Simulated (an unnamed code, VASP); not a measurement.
This is a calculation of Pd for the unnamed code.

Contents of input.yaml:

```yaml
crystal:
  lattice:
    - [0.0, 1.9593911042, 1.9593911042]
    - [1.9593911042, 0.0, 1.9593911042]
    - [1.9593911042, 1.9593911042, 0.0]
  atoms:
    - { symbol: Pd, position: [0.0, 0.0, 0.0] }
hamiltonian:
  xc: r2scan
  pseudopotentials: { kind: paw }
  dispersion: rvv10
kpoints:
  mp_grid: { grid: [12, 12, 12] }
scf:
  occupations: { method: fermi_dirac, width: 0.05 }
output:
  forces: true
  stress: true
  eigenvalues: true
```

Potentials or basis: unnamed-code PAW.

The run is started by

```console
$ dft run input.yaml --threads 2 --pin off --max-ram 5120MiB --backend cpu --events-out ev --progress --plain --runs-dir out
```

Problem. Translate it to VASP 6.6.1. Potentials there: VASP PAW PBE potentials, release 64 (Pd).

Solution. As run (the cutoff follows the program's own potentials):

File POSCAR:

```
Pd
1.0
    0.0000000000      1.9593911042      1.9593911042
    1.9593911042      0.0000000000      1.9593911042
    1.9593911042      1.9593911042      0.0000000000
Pd
1
Direct
    0.0000000000      0.0000000000      0.0000000000
```

INCAR.step1

```
  PREC = Accurate
  ENCUT = 520
  ISMEAR = -1
  SIGMA = 0.05
  LREAL = F
  LASPH = T
  NELM = 100
  NBANDS = 11
  GGA = PE
  ALGO = Normal
  EDIFF = 1E-4
  LWAVE = T
  LCHARG = F
```

The input INCAR.step2:

```
  PREC = Accurate
  ENCUT = 520
  EDIFF = 1E-7
  ISMEAR = -1
  SIGMA = 0.05
  LREAL = F
  LASPH = T
  NELM = 100
  ALGO = Normal
  ISIF = 2
  LWAVE = F
  LCHARG = F
  METAGGA = R2SCAN
  LMIXTAU = T
  LUSE_VDW = T
  IVDW_NL = 2
  BPARAM = 11.95
  CPARAM = 0.0093
  NBANDS = 11
  ISTART = 1
```

The input KPOINTS:

```
Automatic mesh
0
Gamma
  12 12 12
```

Potentials or basis: VASP PAW PBE potentials, release 64 (Pd).

Launch:

```bash
$ cat potpaw_PBE.64/Pd/POTCAR > POTCAR
$ cp INCAR.step1 INCAR
$ mpirun -np 1 vasp_std > vasp.out
$ cp INCAR.step2 INCAR
$ mpirun -np 1 vasp_std > vasp.out
```

Both were run:

|  | VASP | unnamed code | unnamed code less VASP |
| --- | --- | --- | --- |
| gap on the k mesh at the Fermi level (eV) | none | none | - |
| pressure (GPa) | -3.2 | -4.3 | -1.09 |

A gap of «none» marks a metal or a gap that the smearing closes. The two sets of potentials don't hold the same shells in valence.

Caveats: pairwise dispersion overbinds metals, which lowers pressure and volume; the PAW data sets were made with another functional, which shifts forces and pressure a little (VASP); the PAW data sets come from PBE, with cores solved anew for the run's functional, which leaves a small shift of forces and pressure (unnamed code).

Run times:

- unnamed code: 1.4 s of wall time on 2 threads of an Intel Xeon Platinum 8488C (Sapphire Rapids), started by `dft run input.yaml --threads 2 --pin off --max-ram 5120MiB --backend cpu --events-out ev --progress --plain --runs-dir out`.

Each run was timed once on a host shared with other jobs, which can slow it. A time includes anything else that the run computed. The unnamed code was a development build.
